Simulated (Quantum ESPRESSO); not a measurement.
The system is PtRh.

```xyz
2
Lattice="1.3703 0.7911 4.4762 -1.3703 0.7911 4.4762 0.0000 -1.5822 4.4762" Properties=species:S:1:pos:R:3 pbc="T T T"
Pt    0.0000    0.0000    0.0000
Rh    0.0000    0.0000    6.7144
```

The cell comes from a database or a generator and needn't be the stable form of this composition.

| Item | Value |
| --- | --- |
| Program | Quantum ESPRESSO 7.5 |
| Task | single point |
| Functional | PBE |
| Potentials or basis | SSSP 1.3 efficiency PBE |
| Cutoff | 816 eV |
| Density cutoff | 5987 eV |
| k mesh | 11 × 11 × 11 |
| Occupations | fermi-dirac, width 0.05 eV |
| Spin | no spin polarisation |

On this cell: pressure 4.6 GPa; largest force under 0.003 eV/Å; band gap on the k mesh none (metal or under the smearing width).

The same run follows on a disturbed copy (atoms moved at random, drawn with an rms of 0.05 Å):

```
CELL_PARAMETERS angstrom
1.37026 0.79112 4.47624
-1.37026 0.79112 4.47624
0.00000 -1.58224 4.47624
ATOMIC_POSITIONS crystal
Pt 0.99921 0.02510 0.97479
Rh 0.49806 0.50077 0.48608
```

**Question.** What does the disturbed cell give?

**Answer.** The energy (extrapolated to zero smearing) moves by +15.4 meV/atom; pressure 5.3 GPa; largest force 0.852 eV/Å; band gap on the k mesh none (metal or under the smearing width).

Forces on the atoms (eV/Å):
```
Pt   0.112 -0.138 -0.833
Rh  -0.112  0.138  0.833
```

Stress tensor (GPa, compression positive):
```
 5.08  0.13 -0.15
 0.13  5.43  0.32
-0.15  0.32  5.44
```

Time and hardware: of two timed runs behind this (PBE single point; inputs of 2 atoms), the shorter needed 2.3 min of wall time and the longer 10 min, on 2 MPI ranks of Arm Neoverse V1. Launch command: `OMP_NUM_THREADS=1 mpirun -n 2 pw.x -nk 2 -in pw.in > pw.out`. The hosts were shared with other jobs.
